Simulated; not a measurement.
# Field gradients of ThS2 from run to run

Cell of run 1: a COD entry (perhaps calculated rather than measured).

Space group Pnma (No. 62); a = 7.2670, b = 4.2730, c = 8.6150 Å.

| site | Wyckoff | site symmetry | x | y | z |
| --- | --- | --- | --- | --- | --- |
| Th | 4c | .m. | 0.2475 | 0.2500 | 0.1198 |
| S5 | 4c | .m. | 0.8597 | 0.2500 | 0.0698 |
| S9 | 4c | .m. | 0.9703 | 0.2500 | 0.6662 |

One atom of each set is listed.

Relaxed positions (PBE, cell held):

Th (0.2497, 0.2500, 0.1188)
S5 (0.8606, 0.2500, 0.0698)
S9 (0.9710, 0.2500, 0.6656)

All runs are DFT with the program (plane waves and PAW, scalar-relativistic unless spin–orbit coupling is named, Γ-centred meshes, Fermi–Dirac smearing where given) in this cell.

Run 1: PBE, atoms as given; 420 eV, 4×7×4 k-points, smearing 0.02 eV.
Run 2: PBE, atoms relaxed; 420 eV, 4×7×4 k-points, smearing 0.02 eV.
Run 3: r2SCAN, at the relaxed atoms; 500 eV, 4×7×4 k-points, smearing 0.02 eV.
Run 4: PBE with spin–orbit coupling, at the relaxed atoms; 420 eV, 4×7×4 k-points, smearing 0.02 eV.
Run 5: PBE, at the relaxed atoms; 350 eV, 4×7×4 k-points, smearing 0.02 eV; this cutoff lies below the one recommended for these PAW files.

```csv
run,Th V_zz (η),S5 V_zz (η),S9 V_zz (η)
1,-18.92 (0.51),2.17 (0.30),-2.82 (0.06)
2,-18.88 (0.52),2.20 (0.32),-2.77 (0.09)
3,-19.58 (0.51),2.22 (0.22),-2.65 (0.07)
4,?,?,?
5,-18.88 (0.52),2.20 (0.32),-2.78 (0.09)
```

V_zz in 10²¹ V/m².

Question: Estimate the row of run 4.

Answer: Th: -19.72 (0.52); S5: 2.25 (0.32); S9: -2.79 (0.09). It lies nearest to run 3, from whose tensors on these sites it differs by 0.20 at most (largest principal value of the difference, on Th). Taken one at a time, spin–orbit coupling moves the tensors on these sites by up to 0.85 (largest principal value of the change, on Th), the functional (r2SCAN with its higher cutoff) by 0.70 (Th), the positions of the atoms (as given or relaxed) by 0.32 (Th), the cutoff by 0.00.

Time and hardware: 5 timed runs behind this (inputs of 12 atoms) needed 49 s to 6.8 min of wall time each (median 93 s), on one thread of Intel Xeon Platinum 8259CL (Skylake/Cascade Lake). Launch command: `dft run input.yaml --threads 1 --pin off --max-ram 3072MiB --backend cpu --events-out ev --progress --plain --runs-dir out`. The hosts were shared, and the program was a development build.
